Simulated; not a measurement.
MgAu: hydrostatic pressure series

Method: DFT PBEsol, scalar-relativistic, plane waves, PAW. Settings: 420 eV cutoff, 14×14×14 k-mesh, Gaussian smearing of 0.10 eV, no spin polarisation.

Starting point, cell and atoms relaxed:

```xyz
2
Lattice="3.2580 0.0000 0.0000 0.0000 3.2580 0.0000 0.0000 0.0000 3.2580" Properties=species:S:1:pos:R:3 pbc="T T T"
Mg    1.6290    1.6290    1.6290
Au    0.0000    0.0000    0.0000
```

Cell and atoms are relaxed at each pressure within the symmetry of the start, at zero temperature, so transitions that lower the symmetry aren't seen. The k-mesh given is that at zero pressure and may differ at others. a, b and c are the lengths of the cell vectors above.

Spin–orbit coupling is left out, which can shift energies with elements as heavy as these.

```tsv
P (GPa)	V (Å³/atom)	V/V0	a (Å)	b (Å)	c (Å)
-1	17.51	1.012	3.271	3.271	3.271
0	17.29	1.000	3.258	3.258	3.258
1	17.13	0.991	3.248	3.248	3.248
4	16.64	0.963	3.217	3.217	3.217
12	15.63	0.904	3.150	3.150	3.150
25	14.50	0.839	3.073	3.073	3.073
50	13.11	0.758	2.971	2.971	2.971
90	11.77	0.681	2.866	2.866	2.866
```

Task: What bulk modulus and pressure derivative fit these points?

Result: A third-order Birch–Murnaghan fit gives B0 = 94 GPa and B0' = 4.7.

Cost: 8 of the runs behind this (inputs of 2 atoms) needed 8.8 to 15 s of wall time each (median 14 s), on one thread of Arm Neoverse V1. For example: PBEsol cell relaxation, 14 s. Launch command of the longest: `dft run input.yaml --threads 1 --pin off --max-ram 2560MiB --backend cpu --events-out ev --progress --plain --runs-dir out`. The hosts were shared, and the program was a development build.
